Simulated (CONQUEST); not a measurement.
TlBi2 under changes of volume

One of the cells (31.927 Å³/atom); the others are scaled copies at fixed shape and fractional positions:

```
Bi Tl
1.0
     3.39376    0.00000    0.00000
     0.00000    5.70866    0.00000
     0.00000    0.00000    9.88770
Bi Tl
4 2
Cartesian
  1.6969 0.0000 3.2959
  1.6969 2.8543 8.2397
  1.6969 0.0000 6.5918
  1.6969 2.8543 1.6479
  0.0000 0.0000 0.0000
  0.0000 2.8543 4.9438
```

The cell is a database's computed one.

* Program: CONQUEST 1.3
* Functional: PBEsol
* Potentials or basis: PseudoDojo NC PBEsol, DZP, grid of 32 × 60 × 96 points
* k mesh: 8 × 5 × 3
* Occupations: fermi-dirac, width 0.05 eV
* Spin: no spin polarisation

```csv
volume (Å³/atom),energy over the lowest point (meV/atom),pressure (GPa),largest force (eV/Å)
30.011,?,?,?
30.650,0.85,0.7,0.066
31.289,0.00,-0.2,0.064
31.927,2.78,-1.1,0.058
32.566,9.24,-2.0,0.042
33.204,18.36,-2.5,0.046
33.843,29.70,-3.1,0.043
```

Problem. What does the run at 30.011 Å³/atom give?

Solution. Energy over the lowest point 5.66 meV/atom; pressure 1.7 GPa; largest force 0.062 eV/Å.

Worked out: A Birch-Murnaghan fit of order 3 (a polynomial in V^(-2/3)) to the other rows has its minimum at 31.11 Å³/atom with B0 = V·E''(V) = 51 GPa and B' = 7.4 at fixed shape and positions, which overstates the stiffness. It gives 6.58 meV/atom at 30.011 Å³/atom, against the run's 5.66, and -dE/dV = 2.1 GPa, against 1.7.

Energies are extrapolated to zero smearing.

Caveats: the basis of atomic orbitals isn't converged, which shifts pressures, moduli and gaps.

Timing: 7 timed runs behind this (PBEsol equation of state) took 1.7 to 1.9 min of wall time each (median 1.9 min), on one thread of AMD EPYC 7R43 (Zen 3). Launch command: `OMP_NUM_THREADS=1 Conquest`. The hosts were shared with other jobs.
